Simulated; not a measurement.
**CaPd: from pressures at one cell to lattice constants**

```xyz
2
Lattice="3.5057 0.0000 0.0000 0.0000 3.5057 0.0000 0.0000 0.0000 3.5057" Properties=species:S:1:pos:R:3 pbc="T T T"
Ca    0.0000    0.0000    0.0000
Pd    1.7528    1.7528    1.7528
```

Structure from Materials Project entry mp-213 (possibly hypothetical), not relaxed further.

Spin polarisation is left out, and whether a magnetic state lies lower isn't shown here.

All-electron LAPW, scalar-relativistic.

The runs use a Γ-centred 12×12×12 k mesh, Fermi–Dirac smearing of 0.05 eV, basis error target 0.25 meV/atom, no spin polarisation.

With PBEsol, a Birch–Murnaghan fit over five volumes gives V0 = 20.86 Å³/atom, B0 = 63.9 GPa and B0′ = 4.41. At the listed cell (21.54 Å³/atom) the functionals give these pressures:

| functional | P (GPa) |
| --- | --- |
| PBEsol | -1.93 |
| LDA | -4.92 |
| r²SCAN | -0.09 |
| PBE | 1.56 |

Q: Taking the stiffness at this cell, B = B0 + B0′P = 55.4 GPa, to hold for all functionals, estimate each one's zero-pressure volume for this shape.

A: Murnaghan's form from the cell, V0 = V (1 − B0′P/B)^(−1/B0′), gives LDA 19.99, r²SCAN 21.51, PBE 22.20 Å³/atom, against 20.86 for PBEsol; in length, LDA -1.4 %, r²SCAN +1.0 %, PBE +2.1 % from PBEsol. Each functional's own stiffness differs, by 20 to 30 % at times, and the shifts of volume are uncertain by as much.

Timing: 8 timed runs behind this (inputs of 2 atoms) took 22 to 32 s of wall time each (median 24 s), on one thread of Arm Neoverse V1 (where recorded). Some hosts were shared, and the program was a development build.
